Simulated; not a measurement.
## In₂Se₃: how the half-step-shifted k-point mesh moves the results

The calculation used an electronic-structure code, DFT PBEsol, scalar-relativistic, plane waves, PAW.

```
In Se
1.0
     3.97541    0.00000    0.00000
     1.98610    3.44403    0.00000
     0.01644    0.02833    9.86408
In Se
2 3
Cartesian
  2.0014 1.1738 7.9936
  3.9765 2.2985 1.8705
  0.0000 0.0000 0.0000
  1.9886 1.1498 3.1926
  3.9893 2.3226 6.6715
```

| Property | Result |
| --- | --- |
| plane-wave cutoff | 420 eV |
| occupation rule | Gaussian smearing, 0.01 eV |
| spin treatment | unpolarised |

The atoms are held and the half-step-shifted k-point mesh is swept. Energies are extrapolated to zero smearing and count from the reference run, 10×10×4 Γ-centred mesh, Gaussian smearing 0.01 eV. The cell isn't necessarily relaxed at this level. Pressure is positive in compression.

```csv
shifted mesh,ΔE (meV/atom),P (GPa),largest change of a force component (eV/Å),gap on mesh (eV),irreducible points
4×4×2,-9.50,-1.11,0.015,0.700,16
6×6×2,-1.61,-1.02,0.003,0.520,36
8×8×4,-0.46,-1.01,0.001,0.293,128
```

Cost: 3 runs of about 0.5 core-minutes in all, on Intel Xeon 6975P-C (Granite Rapids) (shared hosts).